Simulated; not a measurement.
**LuAl₂Ge₂**

Computed with an electronic-structure code (plane waves, PAW, 420 eV cutoff): HSE06, scalar-relativistic, no spin polarisation, 6×6×4 k-mesh, Gaussian smearing of 0.05 eV. The datasets are the program's generated set soft_2.

```
Lu Al Ge
1.0
     4.23118    0.00000    0.00000
    -2.11559    3.66431    0.00000
     0.00000    0.00000    6.52393
Lu Al Ge
1 2 2
Direct
  0.00000 0.00000 0.00000
  0.33333 0.66667 0.64630
  0.66667 0.33333 0.35370
  0.33333 0.66667 0.25248
  0.66667 0.33333 0.74752
```

The chain of runs began from a cell as deposited in COD, expanded in volume.

The volume is at zero pressure for this level.

```json
{
  "Space group": "P-3m1 (No. 164)",
  "Volume": "20.23 Å³/atom",
  "Band gap": "zero (metallic)",
  "Density of states at the Fermi level": "about 0.3 states/(eV·atom)",
  "f electrons (orthogonalised atomic orbitals)": "Lu 14.00",
  "Pressure derivative B0′": "4.2"
}
```

(1) Fill in the bulk modulus (Birch–Murnaghan) (HSE06).

Answer:

(1) 80 GPa.

The calculation's cell holds 59 valence electrons, an odd number. Without magnetic order each band takes two, so one stays part-filled and the crystal must be a metal. (Only strong correlation, outside this picture, could make a Mott insulator of it.)

**The experiment.** The Crystallography Open Database holds a cell as deposited of trigonal LuAl2Ge2 (space group P-3m1), temperature not stated (2002): a, c = 4.160, 6.615 Å, 19.83 Å³/atom.

**Against experiment.** HSE06 gives 4.231, 6.524 Å and 20.23 Å³/atom, +2.0 % in volume (+0.7 % in length) from the database's cell. The axes miss by +1.7 %, −1.4 %, so errors cancel in the volume. The static lattice lacks zero-point motion and thermal expansion, roughly 0.8 to 1.9 % in volume at 300 K (room temperature assumed) by Grüneisen's rule, γ·3k_BT/(B0·V0) with γ of 1 to 2.5, so this level's own overestimate is larger than the figure, nearer 2.8 to 3.9 %.

These numbers lack spin–orbit coupling. Spin polarisation wasn't tried. Pressures of hybrids are less tightly converged. For a metal under a hybrid functional this mesh is coarse.

Wall time of the runs with 5 atoms in the input, where recorded: HSE06 fixed-volume relaxation (4 runs), 3 to 3.6 min each; HSE06 single point, 9.2 min. They ran on 4 threads of Arm Neoverse V2. Launch command: `dft run input.yaml --threads 4 --pin off --max-ram 8192MiB --backend cpu --events-out ev --progress --plain --runs-dir out`. This isn't a like-for-like benchmark. The hosts were shared, and the program was a development build.
